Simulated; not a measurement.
Property card for YHg

All numbers below come from DFT PBEsol, scalar-relativistic, plane waves, PAW.

Cutoff 420 eV; k points 12×12×12 on the computed 2-atom cell (Γ-centred); Gaussian smearing, width 0.10 eV; no spin polarisation.

The structure is relaxed at this level of theory with its symmetry kept. Whether it is the stable form of this composition wasn't checked.

It takes space group Pm-3m (No. 221, cubic). The conventional cell has a = 3.666 Å, b = 3.666 Å, c = 3.666 Å, α = 90.00°, β = 90.00°, γ = 90.00°. Y (site symmetry m-3m) is surrounded by 8 Hg at 3.17 Å. Hg (site symmetry m-3m) is surrounded by 8 Y at 3.17 Å.

```json
{
  "Volume per atom": "24.63 Å³",
  "Formation energy from the elements' standard states (Br, Hg as crystals; uncorrected)": "-0.611 eV/atom",
  "Kohn–Sham band gap": "none (metal)",
  "Density of states at the Fermi level": "2.14 states/eV per cell",
  "Löwdin character within 0.5 eV of the Fermi level": "Y 4d 79 %, unprojected 15 %",
  "Bulk modulus": "74 GPa",
  "Its pressure derivative": "4.3",
  "Bader charges (e)": "Y (1 in the cell) 1.50, Hg (1 in the cell) -1.50"
}
```

Spin-orbit coupling is left out, which matters for the bands of heavy elements.

Time and hardware: 11 of the runs behind this needed 1.7 to 24 s of wall time each (median 4.5 s), on 1 to 4 threads of Arm Neoverse V1 or Intel Xeon Platinum 8375C (Ice Lake), where recorded. Some hosts were shared, so the times are rough. The program was a development build.
